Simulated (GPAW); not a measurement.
Runs of GPAW 26.7.0 on NaCl. Symmetry: Fm-3m, No. 225, cubic system. Conventional cell: a = 5.588 Å, b = 5.588 Å, c = 5.588 Å, α = 90.00°, β = 90.00°, γ = 90.00°. Cl (site symmetry m-3m) is surrounded by 6 Na at 2.79 Å. Na (site symmetry m-3m) is surrounded by 6 Cl at 2.79 Å. The cell is a database's computed one.

```tsv
level	gap on the mesh (eV)	pressure (GPa)	relaxed volume (Å³/atom)
PBEsol+D3(BJ)+ATM	5.20	0.1	20.94
PBEsol	5.01	0.0	22.01
PBEsol+D4	5.07	0.0	(b)
PBEsol+D3	(a)	0.0	21.57
PBEsol+D3(BJ)	5.24	0.1	20.78
```

Alike in all rows: task relaxation of cell and atoms; potentials or basis PAW data sets generated in the run's folder for this functional, pw; no spin polarisation; cell relaxed; k mesh 8 × 8 × 8; cutoff (eV) 800; smearing fermi-dirac 0.05 eV.

Question: Fill in the values left out.

Answer: (a) 5.09; (b) 21.67.

Caveats: the real-space grid changes only in steps as the cell moves.

Time and hardware: 5 timed runs behind this (inputs of 2 atoms) took 40 to 79 s of wall time each (median 44 s), on one thread of Arm Neoverse V2. The hosts were shared, so the times are rough.
